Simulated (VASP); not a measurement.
# AlH3 (P1) in VASP: a series of runs

Runs on AlH3. Level: PBEsol. Tasks: single point.

Everything below comes from runs of VASP 6.6.1. Logs are shortened: lines on timing, memory, paths and dates and some standing lists are left out, and cuts for length are marked.

## 1. Starting point

The typed cell holds 32 atoms: a = 6.277 Å, b = 6.277 Å, c = 6.277 Å, α = 86.77°, β = 86.77°, γ = 86.77°.

## 2. Single point, PBEsol

INCAR reads:

```
SYSTEM = AlH3
PREC = Accurate
ENCUT = 520
EDIFF = 1E-7
ISMEAR = -1
SIGMA = 0.05
LREAL = Auto
LASPH = .True.
NELM = 100
ALGO = Normal
ISIF = 2
LWAVE = .False.
LCHARG = .False.
GGA = PS
NBANDS = 46
```

KPOINTS reads:

```
Automatic mesh
0
Gamma
  2 2 2
  0 0 0
```

POSCAR reads:

```
AlH3
1.0
   -4.3115400000     -2.4892690000      3.8229600000
    4.3115400000     -2.4892690000      3.8229600000
    0.0000000000      4.9785380000      3.8229600000
Al H
8 24
Direct
   -0.0044709082      0.0049224872      0.0216778704
    0.5224768243      0.4892172465      0.5010866017
    0.4720777639      0.4810536751      0.0125339093
   -0.0238111778     -0.0149512345      0.5162981439
    0.5091236311      0.0063566383      0.5037561338
   -0.0014083724      0.4765415016     -0.0007363267
   -0.0057372540      0.5150511418      0.4892840573
    0.5265460281      0.0462767971     -0.0514990342
    0.4857744167      0.5829554703      0.7343232445
    0.7591207057      0.3976953217      0.5369500596
    0.5831398172      0.7483939955      0.4058110719
    0.6391815483      0.4365857240      0.2386592454
    0.2648139412      0.5592331046      0.4111999879
    0.4540466194      0.2293705176      0.5717359380
    0.8563583198      0.0435165046      0.7654316396
    0.2433785910      0.9274729054      0.5797815209
    0.0641977577      0.2488649532      0.5272024240
    0.0839424829      0.9215782232      0.2596769418
    0.7429149645      0.1080605970      0.4805842770
    1.0406724956      0.7575949873      0.6683029233
    0.8697256929      0.5595117090      0.2783661304
    0.2268795811      0.3817198469      0.0948607181
    0.0388599890      0.7340640229      0.9966210526
    0.0309433805      0.4108772324      0.7596829341
    0.7312493314      0.5673403801      0.9335550141
    0.8766190002      0.2372186931      0.0835067727
    0.4523467955      0.0786288200      0.2565293545
    0.7574823941      0.9456982057      0.1131606645
    0.5706610311      0.2917815588      0.8814940457
    0.5905439533      0.9188025338      0.7332613351
    0.2615886528      0.0168501139      0.9202920597
    0.5146629355      0.7763327797     -0.0266874305
```

Potentials or basis: VASP PAW PBE potentials, release 64 (Al, H).

Started as:

```
$ cat potpaw_PBE.64/Al/POTCAR potpaw_PBE.64/H/POTCAR > POTCAR
$ mpirun -np 1 vasp_std > vasp.out
```

OUTCAR:

```text
SYSTEM = AlH3
   PREC = Accurate
   ENCUT = 520
   EDIFF = 1E-7
   ISMEAR = -1
   LREAL = Auto
   LASPH = .True.
   NELM = 100
   ISIF = 2
   GGA = PS

 ion  position               nearest neighbor table
   1  0.996  0.005  0.022-  28 1.63  26 1.66  18 1.67  23 1.72  31 1.76  15 1.87   6 2.96   8 3.00
                             4 3.10   4 3.19   6 3.33   8 3.36
   2  0.522  0.489  0.501-  10 1.59   9 1.61  14 1.74  11 1.76  13 1.77  12 1.80   7 2.97   5 3.04
                             3 3.10   3 3.21   5 3.24   7 3.32
   3  0.472  0.481  0.013-  29 1.56  22 1.73  25 1.78  12 1.81   9 1.82  32 1.89   8 2.78   6 2.98
                             2 3.10   2 3.21   6 3.30
   4  0.976  0.985  0.516-  19 1.64  20 1.71  15 1.75  16 1.76  18 1.77  17 1.78   5 2.93   7 2.96
                             1 3.10   1 3.19   7 3.33   5 3.35
   5  0.509  0.006  0.504-  14 1.50  30 1.61  19 1.63  27 1.64  11 1.79  16 1.80   8 2.83   4 2.93
                             2 3.04   2 3.24   4 3.35
   6  0.999  0.477  0.999-  24 1.58  23 1.65  22 1.65  26 1.77  25 1.80  21 1.97   1 2.96   3 2.98
                             7 3.10   7 3.20   3 3.30   1 3.33
   7  0.994  0.515  0.489-  21 1.58  10 1.69  17 1.71  13 1.77  24 1.81  20 1.99   4 2.96   2 2.97
                             6 3.10   6 3.20   2 3.32   4 3.33
   8  0.527  0.046  0.949-  29 1.61  30 1.63  32 1.70  31 1.70  28 1.89  27 1.98   3 2.78   5 2.83
                             1 3.00   1 3.36
   9  0.486  0.583  0.734-   2 1.61   3 1.82
[... 21 lines left out ...]
  31  0.262  0.017  0.920-   8 1.70   1 1.76
  32  0.515  0.776  0.973-   8 1.70   3 1.89

  LATTYP: Found a trigonal (rhomboedric) cell.
 ALAT       =     6.2770107359
 COS(alpha) =     0.0563973155

  Lattice vectors:

 A1 = (  -4.3115400000,  -2.4892690000,   3.8229600000)
 A2 = (   4.3115400000,  -2.4892690000,   3.8229600000)
 A3 = (   0.0000000000,   4.9785380000,   3.8229600000)

Analysis of symmetry for initial positions (statically):
=====================================================================
 Subroutine PRICEL returns:
 Original cell was already a primitive cell.

 Routine SETGRP: Setting up the symmetry group for a
 trigonal (rhombohedral) supercell.

 Subroutine GETGRP returns: Found  1 space group operations
 (whereof  1 operations were pure point group operations)
 out of a pool of 12 trial point group operations.

The static configuration has the point symmetry C_1 .

Analysis of symmetry for dynamics (positions and initial velocities):
=====================================================================
 Subroutine PRICEL returns:
 Original cell was already a primitive cell.

 Routine SETGRP: Setting up the symmetry group for a
 trigonal (rhombohedral) supercell.

[... 158 lines left out ...]
   NELECT =      48.0000    total number of electrons
   NUPDOWN=      -1.0000    fix difference up-down
   EMIN   =  10.00;   EMAX   =-10.00  energy-range for DOS
   EFERMI =   0.00;   METHOD = LEGACY
   ISMEAR =    -1;   SIGMA  =   0.05  broadening in eV -4-tet -1-fermi 0-gaus
   EFERMI_NEDOS =   21; number of points for ismear=-14 and -15
   IALGO  =     38    algorithm
   IMIX   =      4    mixing-type and parameters
     AMIX     =   0.40;   BMIX     =  1.00
     AMIX_MAG =   1.60;   BMIX_MAG =  1.00
  volume/ion in A,a.u.               =       7.69        51.92
  Fermi-wavevector in a.u.,A,eV,Ry     =   0.949300  1.793917 12.261170  0.901171
  Thomas-Fermi vector in A             =   2.077570
   LORBIT       =      0    0 simple, 1 ext, 2 COOP (PROOUT), +10 PAW based schemes
   GGA     = PS    functional components
   LHFCALC =     F    Hartree Fock is set to
   AEXX    =    0.0000 exact exchange contribution
   IVDW    =     0    specifies the selected vdW correction
   LEPSILON=     F    determine dielectric tensor
   LRPA    =     F    only Hartree local field effects (RPA)
 non-spin polarized calculation
  energy-cutoff  :      520.00
  volume of cell :      246.18
 maximum number of plane-waves:      6650
 NGX is ok and might be reduce to    48
   NGX = 23   NGY = 23   NGZ = 23

 number of electron      48.0000000 magnetization

 Free energy of the ion-electron system (eV)
  ---------------------------------------------------
  ext. energy  EPLUGINS =         0.00000000
  ---------------------------------------------------
  free energy    TOTEN  =      -106.38233225 eV

  energy without entropy =     -106.38233197  energy(sigma->0) =     -106.38233211

 E-fermi :   3.6031     XC(G=0):  -9.3914

 val. band max:        2.8953836620   @ k =   0.0000   0.0000   0.5000
 cond. band min:       4.3104997198   @ k =   0.0000   0.0000   0.0000
 fundamental gap:      1.4151160578
 Fermi energy:         3.6030514601

 k-point     1 :       0.0000    0.0000    0.0000
  band No.  band energies     occupation
      1      -7.8969      2.00000
      2      -5.3062      2.00000
      3      -5.1657      2.00000
      4      -5.0554      2.00000
      5      -3.8186      2.00000
      6      -3.6148      2.00000
[... 301 lines left out ...]
     35       8.5580      0.00000
     36       8.8638      0.00000
 [bands above 36 left out]

------------------------ aborting loop because EDIFF is reached ----------------------------------------

  FORCE on cell =-STRESS in cart. coord.  units (eV):
  Direction    XX          YY          ZZ          XY          YZ          ZX
  --------------------------------------------------------------------------------------
  -------------------------------------------------------------------------------------
  Total        8.7288090      6.2713877      7.1457561      0.7729901      1.0499911      2.9308246
  in kB       56.8081072     40.8149229     46.5054141      5.0307099      6.8334644     19.0741481
  external PRESSURE =      48.0428147 kB  Pullay stress =       0.0000000 kB

 VOLUME and BASIS-vectors are now :
 -----------------------------------------------------------------------------
  energy-cutoff  :      520.00
  volume of cell :      246.18
      direct lattice vectors                 reciprocal lattice vectors
    -4.311540000 -2.489269000  3.822960000    -0.115967844 -0.066954060  0.087192472
     4.311540000 -2.489269000  3.822960000     0.115967844 -0.066954060  0.087192472
     0.000000000  4.978538000  3.822960000     0.000000000  0.133908121  0.087192472

 POSITION                                       TOTAL-FORCE (eV/Angst)
 -----------------------------------------------------------------------------------
     -4.27104     -2.38247      3.90756        -0.297239     -0.800946     -0.861865
     -0.14340     -0.02370      5.78330         1.047634     -0.708300     -0.910158
      0.03870     -2.31020      3.69170         1.156355     -1.044817      2.779906
      0.03820     -2.31164      9.47152        -0.523116     -0.668797      1.223829
     -2.16770      1.22480      3.89650        -1.025163      0.329144     -3.210143
     -2.25084      1.30287      9.45952         2.184163      1.162529     -0.680837
[... 24 lines left out ...]
     -1.05520      3.88860      4.58270         0.849285     -0.008328      0.057650
      1.12820      1.63204      8.65636        -0.140660      1.763377     -0.584064
 -----------------------------------------------------------------------------------
    total drift:                                0.003277      0.004421     -0.004480

  FREE ENERGIE OF THE ION-ELECTRON SYSTEM (eV)
  ---------------------------------------------------
  free  energy   TOTEN  =      -106.3823322460 eV

  energy  without entropy=     -106.3823319725  energy(sigma->0) =     -106.38233211
```

OSZICAR:

```text
N       E                     dE             d eps       ncg     rms          rms(c)
DAV:   1     0.404010328610E+02    0.40401E+02   -0.17476E+04   736   0.850E+02
DAV:   2    -0.102967945903E+03   -0.14337E+03   -0.13181E+03   910   0.138E+02
DAV:   3    -0.112173975979E+03   -0.92060E+01   -0.91317E+01   898   0.334E+01
DAV:   4    -0.112273313818E+03   -0.99338E-01   -0.99298E-01   928   0.394E+00
DAV:   5    -0.112275911722E+03   -0.25979E-02   -0.25979E-02   888   0.640E-01    0.154E+01
DAV:   6    -0.107812521933E+03    0.44634E+01   -0.20115E+00   874   0.517E+00    0.807E+00
DAV:   7    -0.106375023484E+03    0.14375E+01   -0.33486E+00   882   0.647E+00    0.137E+00
DAV:   8    -0.106383499126E+03   -0.84756E-02   -0.34031E-01   802   0.221E+00    0.730E-01
DAV:   9    -0.106382603812E+03    0.89531E-03   -0.27862E-02   856   0.658E-01    0.339E-01
DAV:  10    -0.106382153656E+03    0.45016E-03   -0.41883E-03   824   0.253E-01    0.131E-01
DAV:  11    -0.106382361815E+03   -0.20816E-03   -0.84315E-04   888   0.100E-01    0.539E-02
DAV:  12    -0.106382328765E+03    0.33049E-04   -0.77019E-05   894   0.369E-02    0.235E-02
DAV:  13    -0.106382333344E+03   -0.45791E-05   -0.30296E-05   864   0.209E-02    0.883E-03
DAV:  14    -0.106382332050E+03    0.12941E-05   -0.27297E-06   852   0.873E-03    0.687E-03
DAV:  15    -0.106382332243E+03   -0.19248E-06   -0.20038E-06   896   0.520E-03    0.152E-03
DAV:  16    -0.106382332246E+03   -0.34547E-08   -0.16218E-07   610   0.167E-03
   1 F= -.10638233E+03 E0= -.10638233E+03  d E =-.273493E-06
```

stdout:

```text
POSCAR found type information on POSCAR AlH
 POSCAR found :  2 types and      32 ions
 scaLAPACK will be used
 -----------------------------------------------------------------------------
|                                                                             |
|                                                                             |
|     You enforced a specific xc type in the INCAR file but a different       |
|     I HOPE YOU KNOW WHAT YOU ARE DOING!                                     |
|                                                                             |
 -----------------------------------------------------------------------------

 LDA part: xc-table for (Slater+PW92), standard interpolation
 POSCAR, INCAR and KPOINTS ok, starting setup
 FFT: planning ... GRIDC
 FFT: planning ... GRID_SOFT
 FFT: planning ... GRID
 WAVECAR not read
 entering main loop
```

It took 3 min on 1 thread of Intel Xeon Platinum 8488C (Sapphire Rapids), shared host; peak memory 0.35 GiB.

What came out:

```yaml
Free_energy: -106.3823 eV
Pressure: 4.8 GPa
Largest_force: 3.386 eV/Å
Band_gap_on_the_k_mesh: 1.42 eV, indirect (least direct gap 1.76 eV)
```

Forces in eV/Å, atoms in the order of the input:
```
Al  -0.297 -0.801 -0.862
Al   1.048 -0.708 -0.910
Al   1.156 -1.045  2.780
Al  -0.523 -0.669  1.224
Al  -1.025  0.329 -3.210
Al   2.184  1.163 -0.681
Al  -0.937  0.926  1.596
Al  -1.403  2.417  0.339
H    0.554  1.002 -0.022
H   -0.466  0.506  0.731
H   -0.005 -0.044  0.236
H    0.802  0.437 -0.958
H    0.109  0.140 -0.094
H    2.239  0.025  1.375
H   -0.477  0.221  1.172
H   -0.395 -0.574  0.531
H   -0.393 -0.532 -0.666
H    0.068  0.711  0.535
H   -0.458 -0.806 -0.206
H    0.089 -0.126 -1.881
H   -0.169 -1.534 -0.403
H   -0.639 -0.247  0.580
H   -0.308 -0.565  0.227
H   -0.499 -0.625  0.023
H   -0.721 -0.136  0.295
H    0.113 -0.382  0.885
H    0.305 -1.076 -0.718
H    0.689  0.278 -0.793
H   -1.026 -0.193 -0.563
H   -0.322  0.151 -0.037
H    0.849 -0.008  0.058
H   -0.141  1.763 -0.584
```

Caveat: the k mesh is coarse (spacing up to 0.50 Å⁻¹), so the values aren't converged; the PAW data sets were made with another functional, which shifts forces and pressure a little.

## 3. Single point, PBEsol

INCAR reads:

```
PREC     = Accurate       # precision mode
ENCUT    = 520            # plane-wave cutoff, eV
EDIFF    = 1E-6           # SCF threshold, eV
ISMEAR   = -1             # smearing method
SIGMA    = 0.05           # smearing width, eV
LREAL    = Auto         
LASPH    = T              # aspherical terms in the spheres
NELM     = 100            # most SCF steps
ALGO     = Normal         # electronic algorithm
ISIF     = 2              # what is computed and relaxed
LWAVE    = F              # write WAVECAR
LCHARG   = F              # write CHGCAR
GGA      = PS             # functional
NBANDS   = 46             # bands
```

KPOINTS reads:

```
Automatic mesh
0
Gamma
  2 2 2
```

POSCAR reads:

```
AlH3
1.0
   -4.3115400000     -2.4892690000      3.8229600000
    4.3115400000     -2.4892690000      3.8229600000
    0.0000000000      4.9785380000      3.8229600000
Al H
8 24
Direct
   -0.0709008475     -0.0180890911     -0.0076367591
    0.4799333433      0.5569823791      0.4563512749
    0.4758422173      0.5794710830     -0.0200945170
   -0.0308322667     -0.0728126263      0.5328672757
    0.4574828410      0.0433848620      0.5443956531
    0.0088988157      0.4213964383     -0.0549316614
   -0.0035709041      0.4719436452      0.4427014004
    0.4614792208      0.0366658130      0.0128987647
    0.4287898841      0.5848826027      0.7309180923
    0.6519986180      0.4326570370      0.6356082243
    0.5823872222      0.8095450359      0.3930458741
    0.5417036399      0.4003852247      0.2141617893
    0.2222584921      0.5956285641      0.4022146451
    0.3196572237      0.2026224751      0.6588469674
    0.8336209494      0.0304740460      0.7739551019
    0.2166309626      0.8792944193      0.5679685642
   -0.0778122616      0.1644213719      0.4646129794
    0.0444656009      0.8253698718      0.2398805588
    0.6812385169      0.0508837017      0.4689628045
    0.8913843464      0.6827581943      0.5838188296
    0.7821747484      0.5950722281      0.2308786644
    0.1928720083      0.6300475883      0.0809611660
   -0.0191605091      0.6936938306      0.9669695977
    0.0963499887      0.3147638269      0.6784869126
    0.7359701314      0.4199809489      0.8911799387
    1.0121512007      0.2221318572      0.1256317725
    0.3867368108      0.0468582523      0.2987693875
    0.6814962658      1.1451589014      0.0914397121
    0.3307814982      0.3057788309      1.0193293480
    0.5098207115      0.8543147902      0.8004960927
    0.1647139694      0.0692028527      0.8599476180
    0.4257356308      0.7715053557      0.1036358210
```

Potentials or basis: VASP PAW PBE potentials, release 64 (Al, H).

Started as:

```
$ cat potpaw_PBE.64/Al/POTCAR potpaw_PBE.64/H/POTCAR > POTCAR
$ mpirun -np 1 vasp_std > vasp.out
```

Run time: 2.5 min. Hardware: 1 thread of Intel Xeon Platinum 8488C (Sapphire Rapids), shared host; peak memory 0.35 GiB.

The run converged. Its results:

```
Free energy            : -101.7806 eV
Pressure               : 2.5 GPa
Largest force          : 3.327 eV/Å
Band gap on the k mesh : 0.93 eV, indirect (least direct gap 1.05 eV)
```

Forces on the atoms (eV/Å):
```
Al  -1.643  1.497  1.624
Al  -1.447 -0.943  0.576
Al  -2.476  1.229 -1.851
Al   0.173 -0.034 -0.910
Al  -1.040  1.346 -2.009
Al   0.551 -0.700  0.823
Al   0.984  0.860 -1.660
Al   1.449  0.489 -0.473
H    0.685  0.396 -0.382
H   -0.803 -1.318 -0.808
H   -0.540  1.189 -0.824
H    0.964  0.424  0.433
H   -0.251  0.239  0.047
H    1.698  0.023  1.146
H    0.423 -1.167 -1.343
H   -0.706 -0.035  0.540
H    1.129 -1.850  1.259
H    1.042 -0.084  0.281
H   -1.700 -1.578  1.493
H    0.114  0.378  0.078
H   -1.579  0.292  0.775
H   -0.769  0.350 -0.720
H    1.233 -0.703 -0.250
H    1.164  0.471  0.910
H    0.593  0.175  0.098
H    0.231  0.382 -0.093
H    0.629 -1.016 -0.939
H   -0.934 -0.040 -0.342
H   -0.498 -0.485 -0.441
H    0.828 -1.063  0.614
H   -0.928  0.779  0.195
H    1.424  0.494  2.151
```

Stress tensor (GPa, compression positive):
```
-0.24  1.72  0.77
 1.72  2.89 -0.94
 0.77 -0.94  4.84
```

Levels at points of the mesh, in eV from the valence-band top:
```
           k point  band 20  band 21  band 22  band 23  band 24  band 25  band 26  band 27  band 28  band 29
(0.00, 0.00, 0.00)    -1.94    -1.76    -1.12    -0.89    -0.24     1.05     1.83     2.48     3.33     3.54
(0.50, 0.00, 0.00)    -1.64    -1.33    -0.94    -0.85    -0.31     1.42     1.55     2.23     3.03     3.16
(0.00, 0.50, 0.00)    -1.71    -1.45    -1.13    -1.03    -0.41     1.87     2.27     2.53     2.94     3.26
(0.00, 0.00, 0.50)    -1.59    -1.13    -1.03    -0.57    -0.25     1.83     2.05     2.62     2.67     3.25
(0.50, 0.50, 0.00)    -1.51    -1.30    -0.93    -0.79    -0.29     0.94     1.78     2.21     2.53     2.89
(0.50, 0.00, 0.50)    -1.91    -1.42    -1.03    -0.32     0.00     1.38     2.03     2.49     2.77     2.95
(0.00, 0.50, 0.50)    -1.81    -1.12    -0.83    -0.51    -0.14     1.38     2.12     2.34     2.51     3.05
(0.50, 0.50, 0.50)    -1.89    -1.72    -1.60    -1.08    -0.12     0.93     1.33     1.58     1.70     2.07
```

Caveat: the k mesh is coarse (spacing up to 0.50 Å⁻¹), so the values aren't converged; the PAW data sets were made with another functional, which shifts forces and pressure a little. A k mesh can miss the band edges.
